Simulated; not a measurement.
Start of a relaxation, (001) slab as cut from the bulk (AlCu, C2/m (No. 12), (0 0 1) face):

```
CELL_PARAMETERS angstrom
4.05868 0.00000 0.00000
-2.02934 5.97203 0.00000
0.00000 0.00000 20.61271
ATOMIC_POSITIONS crystal
Cu 0.32616 0.65233 0.36385
Al 0.53006 0.06012 0.40447
Al 0.78176 0.56352 0.42885
Cu 0.15839 0.31679 0.43929
Cu 0.36225 0.72451 0.48541
Al 0.98924 0.97849 0.50000
Cu 0.61623 0.23247 0.51459
Cu 0.82009 0.64019 0.56071
Al 0.19673 0.39345 0.57115
Al 0.44843 0.89686 0.59553
Cu 0.65233 0.30465 0.63615
```

Computed with an electronic-structure code, DFT PBEsol, scalar-relativistic, plane waves, PAW. Cutoff 420 eV; k points 9×6×1 on the computed 11-atom cell (Γ-centred); Gaussian smearing, width 0.10 eV; no spin polarisation. A dipole correction removes the field between periodic images along c.

All atoms are free. The cell is fixed. Force threshold 0.02 eV/Å.

```json
{"step": "1", "E − E_final (eV)": "0.310", "largest force (eV/Å)": "0.673"}
{"step": "2", "E − E_final (eV)": "0.162", "largest force (eV/Å)": "0.388"}
{"step": "3", "E − E_final (eV)": "0.017", "largest force (eV/Å)": "0.148"}
{"step": "4", "E − E_final (eV)": "0.008", "largest force (eV/Å)": "0.087"}
{"step": "5", "E − E_final (eV)": "0.001", "largest force (eV/Å)": "0.041"}
{"step": "6", "E − E_final (eV)": "0.000", "largest force (eV/Å)": "0.005"}
```

(1) What is the final structure?

## Answers

(1)
```
CELL_PARAMETERS angstrom
4.05868 0.00000 0.00000
-2.02934 5.97203 0.00000
0.00000 0.00000 20.61271
ATOMIC_POSITIONS crystal
Cu 0.34702 0.69534 0.37411
Al 0.54556 0.09156 0.39367
Al 0.78259 0.56601 0.43141
Cu 0.16537 0.33121 0.43707
Cu 0.36934 0.73916 0.49124
Al 0.98924 0.97849 0.50000
Cu 0.60915 0.21782 0.50876
Cu 0.81312 0.62577 0.56293
Al 0.19590 0.39096 0.56859
Al 0.43293 0.86542 0.60633
Cu 0.63147 0.26164 0.62589
```

Cost: 1 run of about 26 core-minutes, on Intel Xeon Processor @ 2.50GHz (Skylake/Cascade Lake) (shared hosts).